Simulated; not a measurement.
## GaAs: the effect of functional

Crystal: GaAs.

```
As Ga
1.0
     2.69278    0.00000    0.00000
     0.00000    5.30438    0.00000
     0.00000    0.00000    2.84079
As Ga
1 1
Direct
  0.00000 0.00000 0.00061
  0.00000 0.50000 0.64939
```

Measurements of this composition are mostly on another form, of space group No. 216.

The cell isn't the ideal one: volume scaled by 1.02.

Alike in all runs:

| Property | Result |
| --- | --- |
| Program | unnamed code |
| Task | single point |
| Potentials or basis | all-electron LAPW, scalar-relativistic |
| Cutoff | 255 eV (chosen from the basis error) |
| Basis error allowed | 0.001 eV/atom |
| k mesh | 10 × 5 × 9 |
| Occupations | fermi-dirac, width 0.05 eV |
| Spin | no spin polarisation |

```csv
functional,pressure (GPa),largest force (eV/Å)
LDA,-6.2,0.10
PBEsol,-4.6,0.08
r2SCAN,?,?
```

**Question.** What does the run with functional r2SCAN give?

**Answer.** Pressure -3.5 GPa; largest force 0.14 eV/Å.

Runs at the PBE level aren't shown here.

Wall-clock times with 2 atoms in the input: LDA single point, 46 s; PBEsol single point, 46 s; r2SCAN single point, 53 s. They ran on one thread of Arm Neoverse V1. This isn't a like-for-like benchmark. The hosts were shared with other jobs. The program was a development build.
